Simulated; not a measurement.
## Bi2O3 (P-3m1) under strain

Bi2O3 (P-3m1) from a database structure, relaxed with r2SCAN+rVV10 in a plane-wave code. The symmetry is P-3m1 (No. 164, trigonal); a = 3.851 Å, c = 5.895 Å in the conventional setting, 15.14 Å³ an atom. Bi is surrounded by 7 O at 2.29–2.65 Å; O is surrounded by 4 Bi at 2.29–2.34 Å; O is surrounded by 6 Bi at 2.65 Å.

The axes x, y and z are those of this cell:
```yaml
crystal:
  lattice:
    - [3.85111, 0.00000, 0.00000]
    - [-1.92556, 3.33516, 0.00000]
    - [0.00000, 0.00000, 5.89544]
  atoms:
    - { symbol: Bi, position: [0.66667, 0.33333, 0.75672] }
    - { symbol: Bi, position: [0.33333, 0.66667, 0.24328] }
    - { symbol: O, position: [0.66667, 0.33333, 0.36850] }
    - { symbol: O, position: [0.33333, 0.66667, 0.63150] }
    - { symbol: O, position: [0.00000, 0.00000, 0.00000] }
```

Unstrained: The HSE06 gap is indirect, 1.971 eV (M to L), below the direct gap of 2.414 eV at L. Meshes: HSE06 6×6×4. Strains are changes of length per length. After each strain the atoms were relaxed again with r2SCAN+rVV10 within the symmetry that the strain leaves, so tilts or polar shifts that break it weren't tested; points keep the names that they have in the unstrained zone. No spin polarisation and no zero-point or thermal motion.

Changes of the least gap in eV (an overlap counts as a negative gap):

| strain | volume change (%) | space group | HSE06 |
| --- | --- | --- | --- |
| uniaxial +1.92 % along z | +1.9 | P-3m1 | +0.033 |
| isotropic +4.57 % on every length | +14.3 | P-3m1 | +0.002 |
| uniaxial -2.05 % along y | -2.0 | C2/m | -0.121 |

Uniaxial +1.92 % along z, other directions held. HSE06: the gap goes from 1.971 to 2.004 eV (+0.033 eV).

Isotropic +4.57 % on every length. HSE06: the gap goes from 1.971 to 1.973 eV (+0.002 eV). For HSE06, dE_g/d ln V = 0.0 eV over this step.

Uniaxial -2.05 % along y, other directions held. HSE06: the gap goes from 1.971 to 1.850 eV (-0.121 eV); the L points, equivalent before, split by 156 meV, and the conduction bottom lies at those like (0, 1/2, 1/2).

Spin-orbit coupling is left out; in compounds of Pb, Bi, Tl or Hg it can lower a gap by up to about 1 eV, split its edges or invert the bands.

The meshes of the hybrids are coarse, so their gaps aren't converged to the digits shown.

Cost: 4 timed runs behind this (HSE06 single point; inputs of 5 atoms) needed 79 to 90 s of wall time each, on 4 threads of Arm Neoverse V1. Launch command: `dft run input.yaml --threads 4 --pin off --max-ram 4608MiB --backend cpu --events-out ev --progress --plain --runs-dir out`. The hosts were shared, so the times are rough. The program was a development build.
